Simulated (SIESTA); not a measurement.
Crystal: NaGdS2.

```
Gd S Na
1.0
     2.00690    1.15868    6.62600
    -2.00690    1.15868    6.62600
     0.00000   -2.31737    6.62600
Gd S Na
1 2 1
Direct
  0.50000 0.50000 0.50000
  0.75668 0.75668 0.75668
  0.24332 0.24332 0.24332
  0.00000 0.00000 0.00000
```

Base run:

- Program: SIESTA 5.4.2
- Functional: PBEsol
- Potentials or basis: PseudoDojo 0.4 standard with PseudoDojo 3+ lanthanides (4f in the core) (PBE and PBEsol files)
- Basis: DZP (energy shift 0.003 Ry; two zetas on semicore shells)
- Grid cutoff: 800 Ry
- Energy shift: 0.003 Ry
- k mesh: 8 × 8 × 8
- Occupations: fermi-dirac, width 0.05 eV
- Spin: collinear spin, ferromagnetic start
- Starting moments: [7.0, 0.0, 0.0, 0.0] μB

Its results: band gap on the k mesh 2.00 eV, indirect (least direct gap 2.75 eV); pressure -1.1 GPa; net moment 0.00 μB per cell; largest force 0.039 eV/Å.

Problem. The run is repeated on the same cell with these changes: functional from PBEsol to LDA; potentials or basis from PseudoDojo 0.4 standard with PseudoDojo 3+ lanthanides (4f in the core) (PBE and PBEsol files) to PseudoDojo 0.4 standard with PseudoDojo 3+ lanthanides (4f in the core) (PBE and LDA files). What comes out?

Solution. Band gap on the k mesh 1.93 eV, indirect (least direct gap 2.68 eV); pressure -2.9 GPa; net moment 0.00 μB per cell; largest force 0.107 eV/Å.

Caveats: the potentials were made for another functional, which shifts forces and pressure; spin-orbit coupling is left out, which moves the levels of the heavy elements; the 4f electrons are frozen in the core as for a trivalent ion, so they carry no moment and show no levels; the basis of atomic orbitals isn't converged, which shifts pressures, moduli and gaps.

Wall times with 4 atoms in the input: LDA band structure, 8 min; PBEsol band structure, 9.8 min. They ran on one thread of Arm Neoverse V2. Launch command of the longer: `siesta < NaGdS2.fdf > NaGdS2.out 2>&1`. The times give a sense of scale, and aren't a controlled comparison. The hosts were shared with other jobs.
